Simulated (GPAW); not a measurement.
Runs of GPAW 26.7.0 on CuO. Symmetry: Cccm, No. 66, orthorhombic system. The conventional cell has a = 3.982 Å, b = 4.307 Å, c = 5.156 Å, α = 90.00°, β = 90.00°, γ = 90.00°. Cu (site symmetry 2/m) has 4 O at 1.95 Å as nearest neighbours. Around O (site symmetry 222) lie 4 Cu at 1.95 Å. Measurements of this composition are mostly on another form, of space group No. 15.

```tsv
task	level	U	cell	k mesh	optimizer	fmax	max steps	convergence	band path	pressure (GPa)
relaxation of cell and atoms	PBEsol+D3(BJ)+ATM	-	relaxed	6 × 6 × 4	BFGS	0.02 eV/Å	60	density=1e-05 forces=0.0001	-	0.0
band structure	PBEsol+U	Cu d U = 6 eV	as given	7 × 7 × 4	-	-	-	-	GXSRAZGYX1A1TY,ZT	-4.1
band structure	PBEsol+U	Cu d U = 3 eV	as given	7 × 7 × 4	-	-	-	-	GXSRAZGYX1A1TY,ZT	-3.9
band structure	PBEsol+U	Cu d U = 4 eV	as given	7 × 7 × 4	-	-	-	-	GXSRAZGYX1A1TY,ZT	-4.0
band structure	PBEsol	-	as given	7 × 7 × 4	-	-	-	-	GXSRAZGYX1A1TY,ZT	(a)
```

Alike in all rows: potentials or basis PAW data sets generated in the run's folder for this functional, pw; no spin polarisation; cutoff (eV) 800; smearing fermi-dirac 0.05 eV.

Question: Estimate the missing entries.

Answer: (a) -3.7.

Caveats: with this Cu data set, volumes or pressures lay over 1.5 % or 2 GPa off other programs in two to four cells of ten; the run has no spin polarisation; U without spin polarisation on a metal has little footing (some runs); the real-space grid changes only in steps as the cell moves (some runs); pairwise dispersion overbinds metals, which lowers pressure and volume (some runs).

Not every run made on this cell is shown here.

Time and hardware: 5 timed runs behind this (inputs of 4 atoms) took 2.5 to 5.2 min of wall time each (median 2.6 min), on one thread of Arm Neoverse V2 or Intel Xeon 6975P-C (Granite Rapids). Of these: PBEsol+U band structure (3 runs), 2.5 to 2.6 min each; PBEsol band structure, 2.6 min. Each time covers all that its run computed. The hosts were shared, so the times are rough.
